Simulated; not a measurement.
# Notes on Cs2SiAs2

```yaml
crystal:
  lattice:
    - [0.00000, 0.00000, 6.52232]
    - [7.32745, -3.84583, 3.26116]
    - [7.32745, 3.84583, -3.26116]
  atoms:
    - { symbol: Cs, position: [0.33560, 0.01730, 0.68850] }
    - { symbol: Cs, position: [0.66440, 0.98270, 0.31150] }
    - { symbol: Cs, position: [0.16440, 0.68850, 0.01730] }
    - { symbol: Cs, position: [0.83560, 0.31150, 0.98270] }
    - { symbol: Si, position: [0.25000, 0.50000, 0.50000] }
    - { symbol: Si, position: [0.75000, 0.50000, 0.50000] }
    - { symbol: As, position: [0.34580, 0.74520, 0.43680] }
    - { symbol: As, position: [0.65420, 0.25480, 0.56320] }
    - { symbol: As, position: [0.15420, 0.43680, 0.74520] }
    - { symbol: As, position: [0.84580, 0.56320, 0.25480] }
```

Method: PBE, no spin polarisation; PAW, plane waves to 420 eV, 5×5×5 Γ-centred mesh, fermi-dirac occupations (width 0.0385 eV), atoms fixed.

- Stress: The pressure is -0.1 GPa (compression positive), so with the atoms held at these fractions the cell is close to zero pressure.
- Electronic structure: The gap is 1.04 eV, indirect (the least direct gap found is 1.30 eV). A semilocal functional usually gives too small a gap.
- Formation energy: -0.48 eV an atom against the elements' usual phases (free molecules for gases, crystals otherwise, with no correction for O₂ or N₂), so it is bound against them; other compounds may still compete. Relaxing would lower it.
- Forces: The largest is on Cs2 (and as large on other atoms): 0.12 eV/Å, components (-0.08, 0.08, 0.00). It makes 65° with the line to a nearest neighbour, As7 at 3.64 Å.
- Charges: Bader charges in e: Cs +0.72, Si +0.78, As -1.11. In the mean Si gives up most and As takes most.

Origin: a database entry at a rescaled volume.

It took 5.1 min on 1 thread of Arm Neoverse N1 (shared host), peak memory 1.2 GiB, starting from a saved density. The time holds forces, stress, Bader, DOS, bands, ELF.
